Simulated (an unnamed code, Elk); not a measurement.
# Deforming AgI

```
Ag I
1.0
     4.58000    0.00000    0.00000
    -2.29000    3.96640    0.00000
     0.00000    0.00000    7.51000
Ag I
2 2
Direct
  0.33333 0.66667 0.00000
  0.66667 0.33333 0.50000
  0.33333 0.66667 0.37500
  0.66667 0.33333 0.87500
```

Atom numbers follow the list: Ag1, Ag2, I3, I4.

The conventional cell has a = 4.580 Å, b = 4.580 Å, c = 7.510 Å, α = 90.00°, β = 90.00°, γ = 120.00°. Around Ag (atom 1) lie 4 I at 2.81 to 2.82 Å. I (atom 3) has 4 Ag at 2.81 to 2.82 Å as nearest neighbours.

The cell is COD entry 1011050, as deposited and not checked against the literature; nothing was relaxed. It is an old determination, and later ones may differ.

Spin–orbit coupling is left out, though it moves levels of the heavy atoms by tenths of an eV or more.

These are results of DFT, PBE, all-electron APW+lo, Dirac cores, scalar-relativistic bands in Elk 11.2.3 with local patches, not measurements.

Settings: a Γ-centred 6×6×3 k mesh, Fermi–Dirac smearing of 0.0136 eV, R·Kmax = 8 on the mean sphere radius, lmax = 10, no spin polarisation; the unnamed code's LAPW agrees with Elk's plain run of this crystal within 0.15 eV in the gap (where the two part, Elk's levels and gaps are left out).

x, y and z are the Cartesian axes of the cell as listed; fractional coordinates follow a strain, and an engineering shear is twice the off-diagonal strain component.

Vzz stands for the principal value of largest size of the field-gradient tensor, whatever its axis.

Spin–orbit coupling is left out, which moves gradients at and beside heavy atoms by some per cent and at worst by a factor of two.

**Question.** With this change (equal xy, yz and zx engineering shear strains of -3 %), what becomes of the field gradients and gap?

**Answer.** Vzz in 10²¹ V/m²: Ag1 0.17 → -1.57 (η = 0.61), Ag2 0.17 → 1.00 (η = 0.55), I3 0.40 → -3.22 (η = 0.20), I4 0.40 → -1.57 (η = 0.36); gap on the k mesh 1.35 → 1.31 eV.

With equal xy, yz and zx engineering shear strains of -1 %: Vzz in 10²¹ V/m²: Ag1 0.17 → -0.56 (η = 0.40), Ag2 0.17 → 0.35 (η = 0.79), I3 0.40 → -1.11 (η = 0.45), I4 0.40 → -0.57 (η = 0.93); gap on the k mesh 1.35 → 1.34 eV.

With equal xy, yz and zx engineering shear strains of -2 %: Vzz in 10²¹ V/m²: Ag1 0.17 → -1.06 (η = 0.56), Ag2 0.17 → 0.67 (η = 0.63), I3 0.40 → -2.16 (η = 0.26), I4 0.40 → -1.06 (η = 0.52); gap on the k mesh 1.35 → 1.32 eV.

**Question.** With this change (equal xy, yz and zx engineering shear strains of +3 %), what becomes of the field gradients and gap?

**Answer.** Vzz in 10²¹ V/m²: Ag1 0.17 → 1.44 (η = 1.00), Ag2 0.17 → -1.04 (η = 0.21), I3 0.40 → 3.28 (η = 0.12), I4 0.40 → 1.49 (η = 0.19); gap on the k mesh 1.35 → 1.32 eV.

Wall-clock with 4 atoms in the input: unnamed code, 4.2 min, on one thread (where recorded). Some hosts were shared with other jobs. The unnamed code was a development build.
